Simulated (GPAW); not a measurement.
CSO:

```xyz
3
Lattice="3.2940 1.9018 2.0235 -3.2940 1.9018 2.0235 0.0000 -3.8036 2.0235" Properties=species:S:1:pos:R:3 pbc="T T T"
S     0.0000    0.0000    3.2842
O     0.0000    0.0000    6.0189
C     0.0000    0.0000    4.8425
```

The cell comes from a database or a generator and needn't be the stable form of this composition.

Base run:

```yaml
Program: GPAW 26.7.0
Functional: r2SCAN
Potentials_or_basis: GPAW PAW data sets (gpaw-data 1.2.1)
Cutoff: 800 eV
Basis: pw
k_mesh: 5 × 5 × 5
Occupations: fermi-dirac, width 0.05 eV
Spin: no spin polarisation
```

Its results: band gap on the k mesh 5.41 eV, indirect (least direct gap 5.52 eV); pressure -1.7 GPa; largest force 1.412 eV/Å.

The run is repeated on the same cell with these changes: cutoff from 800 eV to 600 eV. What comes out?

Band gap on the k mesh 5.41 eV, indirect (least direct gap 5.52 eV); pressure -2.7 GPa; largest force 1.363 eV/Å.

Caveats: the PAW data sets were made with another functional, which shifts forces and pressure a little; the cutoff is short for stress and forces, so pressures can be off by a GPa or more (some runs); an odd mesh through Γ misses points on the zone boundary, where band edges often lie (some runs).

Not every run made on this cell is shown here.

Wall times with 3 atoms in the input: r2SCAN single point, 14 s on one thread of AMD EPYC 9R45 (Zen 5); r2SCAN band structure, 5.8 min on one thread of Arm Neoverse V2. Each time covers all that its run computed. The hosts were shared with other jobs, which can slow a run.
